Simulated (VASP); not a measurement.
Write the native input for VASP 6.6.1 that does the following.

```yaml
Task: relaxation of cell and atoms
Functional: PBE
Potentials_or_basis: VASP PAW PBE potentials, release 64 (Si, O)
Cutoff: 600 eV
k_mesh: 6 × 6 × 5
Occupations: gaussian, width 0.03 eV
Spin: no spin polarisation
Target_pressure: 6.14 GPa
Further_INCAR_settings: ALGO = Normal; EDIFF = 1e-07; IBRION = 2; EDIFFG = -0.005; NSW = 90; ISIF = 3
Target_pressure: 6.14 GPa
```

The structure of SiO2 (Quartz) lies in POSCAR:

```
SiO2                                    
1.0
    4.7722147739     -0.0000000000      0.0000000000
   -2.3861073870      4.1328592265     -0.0000000000
   -0.0000000000     -0.0000000000      5.3251129416
  Si              O             
     3     6
Direct
     0.5446657050872483    0.0000000000000000    0.3333333332999970
     0.0000000000000037    0.5446657050872559    0.6666666667000030
     0.4553342949127481    0.4553342949127443    0.0000000000000000
     0.1125863622923713    0.4034440877503254    0.8994472798011550
     0.5965559122496502    0.7091422745420274    0.2327806131011522
     0.2908577254579786    0.8874136377076473    0.5661139465011580
     0.4034440877503311    0.1125863622923527    0.1005527201988448
     0.7091422745420461    0.5965559122496746    0.7672193868988479
     0.8874136377076227    0.2908577254579726    0.4338860534988419
```

One way to write it, as run:

INCAR

```
SYSTEM = SiO2
ALGO = Normal
EDIFF = 1E-7
EDIFFG = -0.005
ENCUT = 600
GGA = PE
IBRION = 2
ISIF = 3
ISMEAR = 0
KPAR = 4
LASPH = .True.
LCHARG = .False.
LREAL = .False.
LWAVE = .False.
NELM = 80
NSW = 90
PREC = Accurate
PSTRESS = 61.4
SIGMA = 0.03
```

KPOINTS

```
k-points
0
Gamma
  6 6 5
  0 0 0
```

Potentials or basis: VASP PAW PBE potentials, release 64 (Si, O).

Launch:

```sh
$ cat potpaw_PBE.64/Si/POTCAR potpaw_PBE.64/O/POTCAR > POTCAR
$ mpirun -np 4 vasp_std > vasp.out
```

It gave:

| Quantity | Value |
| --- | --- |
| Energy change on relaxing (the enthalpy is what falls) | +0.0 meV/atom |
| Ionic steps | 4 |
| Pressure after relaxing | 6.1 GPa |
| Largest force after relaxing | 0.004 eV/Å |
| Band gap on the k mesh | 6.08 eV, indirect (least direct gap 6.27 eV) |

Caveat: the cell is relaxed towards a set pressure, so the enthalpy falls and the energy may rise; an odd mesh through Γ misses points on the zone boundary, where band edges often lie.

It took 88 s on 4 MPI ranks on Intel(R) Xeon(R) Platinum 8259CL CPU @ 2.50GHz (Skylake/Cascade Lake), with other jobs on the host, peak memory 0.3 GiB a rank.
